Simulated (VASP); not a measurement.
Input of a VASP 6.6.1 run:

The input INCAR:

```
SYSTEM = GaS
  PREC = Accurate
  ENCUT = 600
  EDIFF = 1E-6
  ISMEAR = 0
  SIGMA = 0.03
  LREAL = .FALSE.
  LASPH = .TRUE.
  NELM = 80
  ALGO = Normal
  ISIF = 3
  LWAVE = .FALSE.
  LCHARG = .FALSE.
  GGA = CA
  IBRION = 2
  NSW = 90
  EDIFFG = -0.01
  LATTICE_CONSTRAINTS = .TRUE. .TRUE. .FALSE.
```

KPOINTS

```
regular mesh
0
G
  12 12 1
  0 0 0
```

The input POSCAR:

```
GaS
1.0
    3.5850000000      0.0000000000      0.0000000000
   -1.7925000000      3.1047010700      0.0000000000
    0.0000000000      0.0000000000     22.6500000000
S Ga
2 2
Direct
    0.3333333300      0.6666666700      0.3973509900
    0.3333333300      0.6666666700      0.6026490100
    0.6666666700      0.3333333300      0.4452538600
    0.6666666700      0.3333333300      0.5547461400
```

Potentials or basis: VASP PAW LDA potentials, release 64 (S, Ga_d).

Launch:

```bash
$ cat potpaw_LDA.64/S/POTCAR potpaw_LDA.64/Ga_d/POTCAR > POTCAR
$ mpirun -np 1 vasp_std > vasp.out
```

Question: Predict the band gap on the k mesh.

Answer: 2.49 eV, indirect (least direct gap 2.92 eV).

Question: Predict the relaxed cell.

Answer: a = 3.531 Å, b = 3.531 Å, c = 22.650 Å, α = 90.00°, β = 90.00°, γ = 120.00°.

The path:
```
step  energy change (eV)  largest force (eV/Å)  pressure (GPa)  volume (Å³)
   1              0.0000                0.2763           -1.04       252.10
   2             -0.0304                0.4193            0.06       242.48
   3             -0.0315                0.3796           -0.14       243.88
   4             -0.0390                0.1096           -0.08       242.93
   5             -0.0390                0.1170           -0.08       242.87
   6             -0.0403                0.0924           -0.07       243.28
   7             -0.0422                0.0200           -0.04       244.49
   8             -0.0422                0.0208           -0.03       244.57
   9             -0.0422                0.0219           -0.02       244.64
  10             -0.0422                0.0196           -0.01       244.61
  11             -0.0422                0.0300            0.03       244.39
  12             -0.0422                0.0006           -0.01       244.51
```

LDA usually gives volumes a few per cent too small. Zero-point motion and thermal expansion aren't in these numbers.

The LDA cell relaxation behind this (4 atoms in its input) took 14 min of wall time on one MPI rank of Intel Xeon Platinum 8259CL (Skylake/Cascade Lake). The host was shared with other jobs, which can slow a run.
